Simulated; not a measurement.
# Pb (Fd-3m): a series of runs

One crystal, Pb, is run at these levels: PBEsol; tasks: relaxation of cell and atoms.

Program: an electronic-structure code. These are calculated values, not measurements. Logs are shortened: lines on timing, memory, paths and dates and some standing lists are left out, and cuts for length are marked.

## Step 1: The crystal as given

Symmetry: Fd-3m, No. 227, cubic system. Conventional cell: a = 6.878 Å, b = 6.878 Å, c = 6.878 Å, α = 90.00°, β = 90.00°, γ = 90.00°. Around Pb (site symmetry -43m) lie 4 Pb at 2.98 Å.

This isn't the form of Pb at room conditions, which is fcc.

## Step 2: Relaxation of cell and atoms, PBEsol

Input file input.yaml:

```yaml
crystal:
  lattice:
    - [0.0, 3.4390000555, 3.4390000555]
    - [3.4390000555, 0.0, 3.4390000555]
    - [3.4390000555, 3.4390000555, 0.0]
  atoms:
    - { symbol: Pb, position: [0.25, 0.25, 0.25] }
    - { symbol: Pb, position: [0.0, 0.0, 0.0] }
kpoints:
  mp_grid: { grid: [7, 7, 7] }
scf:
  occupations: { method: fermi_dirac, width: 0.05 }
hamiltonian:
  xc: pbesol
  pseudopotentials: { kind: all_electron, lapw: { basis_error: 0.001 } }
output:
  forces: true
  stress: true
relax:
  f_tol: 0.005
  max_steps: 60
  cell: {}
```

Potentials or basis: all-electron LAPW, scalar-relativistic.

Command:

```
> dft run input.yaml --threads 1 --pin off --max-ram 3072MiB --backend cpu --events-out ev --progress --plain --runs-dir out
```

The program printed:

```text
Warning: RAYON_NUM_THREADS=1 ignored (pool sized by the plan → 1); use --threads N
The last accepted step is kept in <dir> (removed where the run ends without a failure and the disk answers)
LAPW: plane waves up to 8.083 Å⁻¹, error target 1.0e-3 eV per atom; small_component_spin mean_spin; Pb in spheres of 1.444 Å, 36 of its electrons in bands, Dirac shells [] (how accurate: hamiltonian.pseudopotentials.lapw.basis_error, Limitations)
Engine: dft, x86_64-unknown-linux-gnu
Pseudopotentials: kind: all_electron
Pseudopotential: Pb, LAPW, valence charge 36, lapw/all_electron/scalar/gaussian/Pb, Koelling and Harmon's equation, gaussian nucleus
Functional definition: PBEsol
  exchange = pbesol_x
  correlation = pbesol_c
Crystal: 2 atoms, lattice volume = 81.344 Å³
Basis set: ecut = 248.94314839015337 eV, 725 PW (Γ), exchange–correlation at level 2
Bands: 44, of which v1, the nominal top of the filled ones, is band 36 counted from 1 (35 counted from 0)
Symmetry: 48 space group operations
Space group: Fd-3m (ITA 227), of the structure as read, at distance tolerance 4.3e-5 Å
k-points: 20 of 343
Non-local potential: Pb, projectors of the file, none
Initial density: superposition of atomic densities (chi_scale 0.1, normalization cell)
Initial wavefunctions: plane waves of lowest kinetic energy (no species holds an atomic orbital)
Functional: x = pbesol(κ = 0.804, μ = 0.12345679012345678), c = pbesol(β = 0.046)
iter 1 solved again at ethr=1.81e-4 eV; its pass at ethr=1.00e-1 eV (dr2=1.30e-1 eV) is discarded
SCF iter   1: F=—  HF=-1135829.710375 eV  |F-HF|=—  |Δ(HF+E_count)|=         —  Δρ=1.12e-2  dr2=1.31e-1  ethr=1.81e-4  ⟨swp⟩=2.8  Hψ=5389  notcnv=0
preconditioner: auto → none  [metal: Δε(μ)=0.068 eV  Ē_g=19.076 eV  σ=0.050 eV  W_gap=0.33  n_scr=26 (ndim 8)  ℏωp=21.8 eV  f_vac=0.326  D(μ)=0.82/eV (n_scr^D=0)  sad-step TF]
SCF iter   2: F=—  HF=-1135829.689630 eV  |F-HF|=—  |Δ(HF+E_count)|=   2.07e-2  Δρ=8.03e-3  dr2=8.92e-2  ethr=1.81e-4  ⟨swp⟩=2.0  Hψ=2471  notcnv=0
iter 3 solved again at ethr=2.63e-6 eV; its pass at ethr=1.24e-4 eV (dr2=1.89e-3 eV) is discarded
SCF iter   3: F=—  HF=-1135829.677497 eV  |F-HF|=—  |Δ(HF+E_count)|=   1.21e-2  Δρ=1.56e-3  dr2=1.89e-3  ethr=2.63e-6  ⟨swp⟩=2.0  Hψ=4400  notcnv=0
SCF iter   4: F=—  HF=-1135829.673755 eV  |F-HF|=—  |Δ(HF+E_count)|=   3.74e-3  Δρ=3.17e-4  dr2=9.47e-5  ethr=2.62e-6  ⟨swp⟩=2.5  Hψ=2476  notcnv=0
SCF iter   5: F=—  HF=-1135829.673893 eV  |F-HF|=—  |Δ(HF+E_count)|=   1.39e-4  Δρ=9.25e-5  dr2=8.38e-6  ethr=1.32e-7  ⟨swp⟩=3.0  Hψ=2552  notcnv=0
SCF iter   6: F=—  HF=-1135829.673898 eV  |F-HF|=—  |Δ(HF+E_count)|=   4.98e-6  Δρ=1.07e-5  dr2=1.13e-7  ethr=1.16e-8  ⟨swp⟩=3.0  Hψ=2552  notcnv=0
SCF iter   7: F=-1135829.673899 eV  HF=-1135829.673899 eV  |F-HF|=2.33e-10  |Δ(HF+E_count)|=   3.60e-7  Δρ=1.41e-6  dr2=1.48e-9  ethr=1.58e-10  ⟨swp⟩=3.0  Hψ=2552  notcnv=0
SCF 1 converged in 7 iterations: F = -1135829.673899 eV  dr2 = 1.48e-9
relax step   1: F+E_penalty+E_count = -1135829.67389868 eV  Δ(F+E_penalty+E_count) = +0.000e0 eV  max|allowed force component| = 1.446e-19 eV/Å  Δτ_max = 0.0000 Å  P = +0.457 GPa  Ω = 81.344 Å³  (7 SCF iters, accepted)
Crystal: 2 atoms, lattice volume = 82.755 Å³
Basis set: ecut = 246.10654162150078 eV, 725 PW (Γ), exchange–correlation at level 2
Initial density: handed on by an earlier stage of this run
Initial wavefunctions: those handed on with the density
iter 1 solved again at ethr=1.73e-8 eV; its pass at ethr=1.00e-1 eV (dr2=1.25e-5 eV) is discarded
SCF iter   1: F=—  HF=-1135829.675505 eV  |F-HF|=—  |Δ(HF+E_count)|=         —  Δρ=9.07e-5  dr2=1.27e-5  ethr=1.73e-8  ⟨swp⟩=4.8  Hψ=4827  notcnv=0
preconditioner: auto → none  [metal: Δε(μ)=0.045 eV  Ē_g=19.099 eV  σ=0.050 eV  W_gap=0.22  n_scr=26 (ndim 8)  ℏωp=21.6 eV  f_vac=0.355  D(μ)=0.83/eV (n_scr^D=0)]
SCF iter   2: F=—  HF=-1135829.675512 eV  |F-HF|=—  |Δ(HF+E_count)|=   6.93e-6  Δρ=4.92e-5  dr2=4.31e-6  ethr=1.73e-8  ⟨swp⟩=2.9  Hψ=2494  notcnv=0
iter 3 solved again at ethr=1.21e-10 eV; its pass at ethr=5.99e-9 eV (dr2=8.72e-8 eV) is discarded
SCF iter   3: F=—  HF=-1135829.675516 eV  |F-HF|=—  |Δ(HF+E_count)|=   4.22e-6  Δρ=1.04e-5  dr2=8.71e-8  ethr=1.21e-10  ⟨swp⟩=2.0  Hψ=4331  notcnv=0
SCF iter   4: F=-1135829.675516 eV  HF=-1135829.675516 eV  |F-HF|=2.79e-9  |Δ(HF+E_count)|=   1.71e-7  Δρ=2.14e-6  dr2=3.99e-9  ethr=1.21e-10  ⟨swp⟩=3.0  Hψ=2550  notcnv=0
SCF 2 converged in 4 iterations: F = -1135829.675516 eV  dr2 = 3.99e-9
relax step   2: F+E_penalty+E_count = -1135829.67551559 eV  Δ(F+E_penalty+E_count) = -1.617e-3 eV  max|allowed force component| = 2.024e-18 eV/Å  Δτ_max = 0.0000 Å  P = -0.081 GPa  Ω = 82.755 Å³  (4 SCF iters, accepted)
Crystal: 2 atoms, lattice volume = 82.539 Å³
Basis set: ecut = 246.53571964883187 eV, 725 PW (Γ), exchange–correlation at level 2
iter 1 solved again at ethr=7.20e-10 eV; its pass at ethr=1.00e-1 eV (dr2=5.18e-7 eV) is discarded
SCF iter   1: F=—  HF=-1135829.675572 eV  |F-HF|=—  |Δ(HF+E_count)|=         —  Δρ=1.27e-5  dr2=2.62e-7  ethr=7.20e-10  ⟨swp⟩=5.1  Hψ=4588  notcnv=0
preconditioner: auto → none  [metal: Δε(μ)=0.045 eV  Ē_g=19.108 eV  σ=0.050 eV  W_gap=0.22  n_scr=26 (ndim 8)  ℏωp=21.6 eV  f_vac=0.353  D(μ)=0.83/eV (n_scr^D=0)]
SCF iter   2: F=-1135829.675572 eV  HF=-1135829.675572 eV  |F-HF|=5.12e-8  |Δ(HF+E_count)|=   7.36e-8  Δρ=6.77e-6  dr2=8.70e-8  ethr=3.64e-10  ⟨swp⟩=2.6  Hψ=2484  notcnv=0
SCF 3 converged in 2 iterations: F = -1135829.675572 eV  dr2 = 8.70e-8
relax step   3: F+E_penalty+E_count = -1135829.67557191 eV  Δ(F+E_penalty+E_count) = -5.632e-5 eV  max|allowed force component| = 2.747e-18 eV/Å  Δτ_max = 0.0000 Å  P = -0.002 GPa  Ω = 82.539 Å³  (2 SCF iters, accepted)
iter 1 solved again at ethr=1.21e-10 eV; its pass at ethr=1.00e-1 eV (dr2=8.70e-8 eV) is discarded
SCF iter   1: F=—  HF=-1135829.675572 eV  |F-HF|=—  |Δ(HF+E_count)|=         —  Δρ=6.77e-6  dr2=8.70e-8  ethr=1.21e-10  ⟨swp⟩=3.3  Hψ=4224  notcnv=0
SCF iter   2: F=-1135829.675572 eV  HF=-1135829.675572 eV  |F-HF|=1.91e-8  |Δ(HF+E_count)|=   3.38e-8  Δρ=3.64e-6  dr2=2.31e-8  ethr=1.21e-10  ⟨swp⟩=2.9  Hψ=2488  notcnv=0
SCF 4 converged in 2 iterations: F = -1135829.675572 eV  dr2 = 2.31e-8
relax step   4: F+E_penalty+E_count = -1135829.67557156 eV  Δ(F+E_penalty+E_count) = +3.562e-7 eV  max|allowed force component| = 2.602e-18 eV/Å  Δτ_max = 0.0000 Å  P = -0.002 GPa  Ω = 82.539 Å³  stress off target by 2.19e-3 GPa  SCF on the basis re-selected at this cell (its energy is not comparable with the rows above)  (2 SCF iters)
basis re-selected at this cell: Δ(F+E_penalty+E_count) = +3.562e-7 eV, ΔP = +0.000 GPa vs the last step (what re-selecting the basis moved, after the strain that the cell walked since its last selection, with what the two solves' SCF thresholds leave and, on support functions, any second-order correction that the steps lacked; it is no measure of the basis error at this ecutwfc). This SCF's stress stands 2.19e-3 GPa from its target on what of the cell is left free (relax.cell.stress_tol is 5.00e-2 GPa) and its largest allowed force component is 2.60e-18 eV/Å (relax.f_tol is 5.00e-3 eV/Å): within both
SCF converged after 2 iterations
Free energy (F): -1135829.675572 eV
Harris-Foulkes:  -1135829.675572 eV  (|F-HF|=1.91e-8)
Internal energy: -1135829.669438 eV  (E = F + TS)
E sigma→0 (E₀):  -1135829.672505 eV
Entropy (-TS):   -0.006134 eV (-3.067 meV/atom)
Fermi energy:    10.190075 eV
--- Per-component energies (eV) ---
  E_band       = -4778.582414
  E_kinetic    = 1309461.775685
  E_xc         = -20854.917110
  E_electrostatic = -2424436.528013  (all electrons and nuclei)
  E_smearing   = -0.006134  (= −TS)
  E_closure    = 0.000000  (closes the sum)
  E_atoms      = -1135822.357311  (free atoms, spherical and without spin; not in F)
  Σ components = -1135829.675572   (vs F -1135829.675572, Δ=0.00e0)
  Basis errors (estimates in eV, not in F): energy 4.1e-4 per atom: plane waves 3.8e-4 (2.2e-4 summed), levels above the bands 2.0e-65, relativity 3.7e-9, radial functions 2.5e-5, core shells 4.5e-7; eigenvalues (radial functions only) 1.7e-7; not estimated: angular momenta, meshes, grids; target (lapw.basis_error) 1.0e-3; muffin-tin radii Pb 1.451 Å
--- Forces (eV/Å), atoms counted from 1 ---
  atom   1  Pb     0.00000000    -0.00000000     0.00000000
  atom   2  Pb    -0.00000000     0.00000000    -0.00000000
  max |Σ_I F_I| component: 2.89e-19 eV/Å
--- Stress (GPa, compression-positive) ---
       -0.002193      -0.000000       0.000000
       -0.000000      -0.002193      -0.000000
        0.000000      -0.000000      -0.002193
  P = ⅓ Tr σ = -0.0022 GPa (-0.022 kbar)
--- Relaxed structure (3 steps of the walk, 3 accepted, 1 SCFs on fresh bases) ---
  F+E_penalty+E_count = -1135829.67557156 eV   max|allowed force component| = 2.602e-18 eV/Å   (the final SCF, on the basis selected at the relaxed cell)
  cell:  # Å, volume = 82.5386 Å³
    - [2.165533113980625e-34, 3.455750233000095, 3.455750233000095]
    - [3.455750233000095, 4.585834829606032e-34, 3.455750233000095]
    - [3.455750233000095, 3.455750233000095, 9.044285358389672e-34]
  atoms:
    - { symbol: Pb, position: [0.24999999999999997, 0.24999999999999997, 0.24999999999999997] }
    - { symbol: Pb, position: [-4.2001960889192744e-35, 7.000326814865456e-36, 2.3334422716218193e-35] }
```

Run time: 44 s. Hardware: 1 thread of Intel Xeon at 2.50GHz (Skylake/Cascade Lake), shared host; peak memory 0.35 GiB.

What came out:

| Item | Value |
| --- | --- |
| Free energy | -1135829.6756 eV |
| Relaxed volume | 41.27 Å³/atom |
| Relaxed cell | a = 4.887 Å, b = 4.887 Å, c = 4.887 Å, α = 60.00°, β = 60.00°, γ = 60.00° |
| Space group after relaxing (to 0.05 Å) | Fd-3m (No. 227) |
| Energy gained by relaxing | 0.8 meV/atom |
| Ionic steps | 4 |
| Pressure after relaxing | 0.0 GPa |

Step by step:
```
step  energy change (eV)  largest force (eV/Å)  volume (Å³)
   1              0.0000                0.0000        81.34
   2             -0.0016                0.0000        82.75
   3             -0.0017                0.0000        82.54
   4             -0.0017                0.0000        82.54
```

Final structure:
```xyz
2
Lattice="0.0000 3.4558 3.4558 3.4558 0.0000 3.4558 3.4558 3.4558 0.0000" Properties=species:S:1:pos:R:3 pbc="T T T"
Pb    1.7279    1.7279    1.7279
Pb    0.0000    0.0000    0.0000
```

Spin-orbit coupling is left out, which matters for the levels of Pb.

## Step 3: Relaxation of cell and atoms, PBEsol, target pressure 5 GPa, at which the enthalpy is minimised

Changes to input.yaml since step 2:

```diff
@@ -21,2 +21,2 @@
   max_steps: 60
-  cell: {}
+  cell: { p_target: 5 }
```

Potentials or basis: all-electron LAPW, scalar-relativistic.

Command:

```
> dft run input.yaml --threads 1 --pin off --max-ram 3072MiB --backend cpu --events-out ev --progress --plain --runs-dir out
```

Wall time 67 s (1 thread of Intel Xeon at 2.50GHz (Skylake/Cascade Lake), shared host); peak memory 0.36 GiB.

The run converged. Its results:

```yaml
Free_energy: -1135829.5451 eV
Relaxed_volume: 36.53 Å³/atom
Relaxed_cell: a = 4.693 Å, b = 4.693 Å, c = 4.693 Å, α = 60.00°, β = 60.00°, γ = 60.00°
Space_group_after_relaxing_to_0.05_Å: Fd-3m (No. 227)
Energy_change_on_relaxing_the_enthalpy_is_what_falls: +64.4 meV/atom
Ionic_steps: 5
Pressure_after_relaxing: 5.0 GPa
```

The path:
| step | energy change (eV) | largest force (eV/Å) | volume (Å³) |
| --- | --- | --- | --- |
| 1 | 0.0000 | 0.0000 | 81.34 |
| 2 | 0.2462 | 0.0000 | 70.02 |
| 3 | 0.1129 | 0.0000 | 73.60 |
| 4 | 0.1288 | 0.0000 | 73.07 |
| 5 | 0.1288 | 0.0000 | 73.07 |

Final structure:
```cif
data_structure
_symmetry_space_group_name_H-M 'P 1'
_symmetry_Int_Tables_number 1
_cell_length_a 4.6926
_cell_length_b 4.6926
_cell_length_c 4.6926
_cell_angle_alpha 60.000
_cell_angle_beta 60.000
_cell_angle_gamma 60.000
_cell_volume 73.07
loop_
_atom_site_label
_atom_site_type_symbol
_atom_site_fract_x
_atom_site_fract_y
_atom_site_fract_z
_atom_site_occupancy
Pb1 Pb 0.25000 0.25000 0.25000 1
Pb2 Pb 0.00000 0.00000 0.00000 1
```

## Step 4: Relaxation of cell and atoms, PBEsol, target pressure 10 GPa, at which the enthalpy is minimised

Changes to input.yaml since step 3:

```diff
@@ -21,2 +21,2 @@
   max_steps: 60
-  cell: { p_target: 5 }
+  cell: { p_target: 10 }
```

Potentials or basis: all-electron LAPW, scalar-relativistic.

Command:

```
> dft run input.yaml --threads 1 --pin off --max-ram 3072MiB --backend cpu --events-out ev --progress --plain --runs-dir out
```

The program printed:

```text
Warning: RAYON_NUM_THREADS=1 ignored (pool sized by the plan → 1); use --threads N
[... 1 set-up line as earlier in the session ...]
LAPW: plane waves up to 8.083 Å⁻¹, error target 1.0e-3 eV per atom; small_component_spin mean_spin; Pb in spheres of 1.444 Å, 36 of its electrons in bands, Dirac shells [] (how accurate: hamiltonian.pseudopotentials.lapw.basis_error, Limitations)
[... 6 set-up lines as earlier in the session ...]
Crystal: 2 atoms, lattice volume = 81.344 Å³
Basis set: ecut = 248.94314839015337 eV, 725 PW (Γ), exchange–correlation at level 2
Bands: 44, of which v1, the nominal top of the filled ones, is band 36 counted from 1 (35 counted from 0)
[... 2 set-up lines as earlier in the session ...]
k-points: 20 of 343
[... 4 set-up lines as earlier in the session ...]
iter 1 solved again at ethr=1.81e-4 eV; its pass at ethr=1.00e-1 eV (dr2=1.30e-1 eV) is discarded
SCF iter   1: F=—  HF=-1135829.710375 eV  |F-HF|=—  |Δ(HF+E_count)|=         —  Δρ=1.12e-2  dr2=1.31e-1  ethr=1.81e-4  ⟨swp⟩=2.8  Hψ=5389  notcnv=0
preconditioner: auto → none  [metal: Δε(μ)=0.068 eV  Ē_g=19.076 eV  σ=0.050 eV  W_gap=0.33  n_scr=26 (ndim 8)  ℏωp=21.8 eV  f_vac=0.326  D(μ)=0.82/eV (n_scr^D=0)  sad-step TF]
SCF iter   2: F=—  HF=-1135829.689630 eV  |F-HF|=—  |Δ(HF+E_count)|=   2.07e-2  Δρ=8.03e-3  dr2=8.92e-2  ethr=1.81e-4  ⟨swp⟩=2.0  Hψ=2471  notcnv=0
iter 3 solved again at ethr=2.63e-6 eV; its pass at ethr=1.24e-4 eV (dr2=1.89e-3 eV) is discarded
SCF iter   3: F=—  HF=-1135829.677497 eV  |F-HF|=—  |Δ(HF+E_count)|=   1.21e-2  Δρ=1.56e-3  dr2=1.89e-3  ethr=2.63e-6  ⟨swp⟩=2.0  Hψ=4400  notcnv=0
[... 54 lines left out ...]
Harris-Foulkes:  -1135829.290047 eV  (|F-HF|=3.26e-9)
Internal energy: -1135829.284736 eV  (E = F + TS)
E sigma→0 (E₀):  -1135829.287392 eV
Entropy (-TS):   -0.005311 eV (-2.655 meV/atom)
Fermi energy:    13.579177 eV
--- Per-component energies (eV) ---
  E_band       = -4559.520417
  E_kinetic    = 1309473.979177
  E_xc         = -20857.900166
  E_electrostatic = -2424445.363747  (all electrons and nuclei)
  E_smearing   = -0.005311  (= −TS)
  E_closure    = 0.000000  (closes the sum)
  E_atoms      = -1135822.357311  (free atoms, spherical and without spin; not in F)
  Σ components = -1135829.290047   (vs F -1135829.290047, Δ=0.00e0)
  Basis errors (estimates in eV, not in F): energy 5.2e-4 per atom: plane waves 4.9e-4 (2.9e-4 summed), levels above the bands 5.0e-66, relativity 3.5e-8, radial functions 3.2e-5, core shells 3.1e-6; eigenvalues (radial functions only) 2.6e-7; not estimated: angular momenta, meshes, grids; target (lapw.basis_error) 1.0e-3; muffin-tin radii Pb 1.357 Å
--- Forces (eV/Å), atoms counted from 1 ---
  atom   1  Pb    -0.00000000    -0.00000000    -0.00000000
  atom   2  Pb     0.00000000     0.00000000     0.00000000
  max |Σ_I F_I| component: 1.73e-18 eV/Å
--- Stress (GPa, compression-positive) ---
        9.975645       0.000000       0.000000
        0.000000       9.975645       0.000000
        0.000000       0.000000       9.975645
  P = ⅓ Tr σ = 9.9756 GPa (99.756 kbar)
--- Relaxed structure (4 steps of the walk, 4 accepted, 1 SCFs on fresh bases) ---
  F+E_penalty+E_count = -1135829.29004686 eV   max|allowed force component| = 1.388e-17 eV/Å   (the final SCF, on the basis selected at the relaxed cell)
  cell:  # Å, volume = 67.4740 Å³
    - [9.66528393797312e-34, 3.231236853941239, 3.231236853941239]
    - [3.231236853941239, 3.7960521531997855e-33, 3.231236853941239]
    - [3.231236853941239, 3.231236853941239, 7.881903613385366e-34]
  atoms:
    - { symbol: Pb, position: [0.24999999999999997, 0.24999999999999997, 0.24999999999999997] }
    - { symbol: Pb, position: [1.8667538172974545e-35, -2.3334422716218183e-35, 1.9134226627298915e-34] }
```

It took 62 s on 1 thread of Intel Xeon at 2.50GHz (Skylake/Cascade Lake), shared host; peak memory 0.36 GiB.

What came out:

```
Free energy                                            : -1135829.2900 eV
Relaxed volume                                         : 33.74 Å³/atom
Relaxed cell                                           : a = 4.570 Å, b = 4.570 Å, c = 4.570 Å, α = 60.00°, β = 60.00°, γ = 60.00°
Space group after relaxing (to 0.05 Å)                 : Fd-3m (No. 227)
Energy change on relaxing (the enthalpy is what falls) : +191.9 meV/atom
Ionic steps                                            : 5
Pressure after relaxing                                : 10.0 GPa
```

Step by step:
```
step  energy change (eV)  largest force (eV/Å)  volume (Å³)
   1              0.0000                0.0000        81.34
   2              0.2462                0.0000        70.02
   3              0.4389                0.0000        66.63
   4              0.3839                0.0000        67.47
   5              0.3839                0.0000        67.47
```

Final structure:
```cif
data_structure
_symmetry_space_group_name_H-M 'P 1'
_symmetry_Int_Tables_number 1
_cell_length_a 4.5697
_cell_length_b 4.5697
_cell_length_c 4.5697
_cell_angle_alpha 60.000
_cell_angle_beta 60.000
_cell_angle_gamma 60.000
_cell_volume 67.47
loop_
_atom_site_label
_atom_site_type_symbol
_atom_site_fract_x
_atom_site_fract_y
_atom_site_fract_z
_atom_site_occupancy
Pb1 Pb 0.25000 0.25000 0.25000 1
Pb2 Pb 0.00000 0.00000 0.00000 1
```

Caveat: the volume moved by over 15 %.

(Continued in part 2 of 2.)
